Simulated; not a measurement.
Crystal: ZrPbO3.

```
Pb Zr O
1.0
     4.20893    0.00000    0.00000
     0.00000    4.20893    0.00000
     0.00000    0.00000    4.20893
Pb Zr O
1 1 3
Cartesian
  2.1045 2.1045 2.1045
  0.0000 0.0000 0.0000
  0.0000 2.1045 0.0000
  0.0000 0.0000 2.1045
  2.1045 0.0000 0.0000
```

The cell is a database's computed one.

Base run:

* Program: an electronic-structure code
* Functional: LDA
* Potentials or basis: all-electron LAPW, scalar-relativistic
* Cutoff: 316 eV
* Density cutoff: 1266 eV
* Basis error allowed: 0.002 eV/atom
* k mesh: 6 × 6 × 6
* Occupations: fermi-dirac, width 0.05 eV
* Spin: no spin polarisation

Its results: band gap on the k mesh 2.17 eV, indirect (least direct gap 2.32 eV); pressure -11.2 GPa.

Problem. The run is repeated on the same cell with these changes: functional from LDA to r2SCAN. What comes out?

Solution. Band gap on the k mesh 2.73 eV, indirect (least direct gap 2.86 eV); pressure -5.6 GPa.

r2SCAN gives the wider gap, since meta-GGAs in the generalised Kohn-Sham scheme recover part of the derivative discontinuity.

Caveats: spin-orbit coupling is left out, which as a rule narrows the gap of such compounds by several tenths of an eV.

Not every run made on this cell is shown here.

Wall-clock times with 5 atoms in the input: LDA band structure, 8.5 s; r2SCAN band structure, 11 s. They ran on 4 threads of Intel Xeon Platinum 8488C (Sapphire Rapids). This isn't a like-for-like benchmark. The hosts were shared, so the times are rough. The program was a development build.
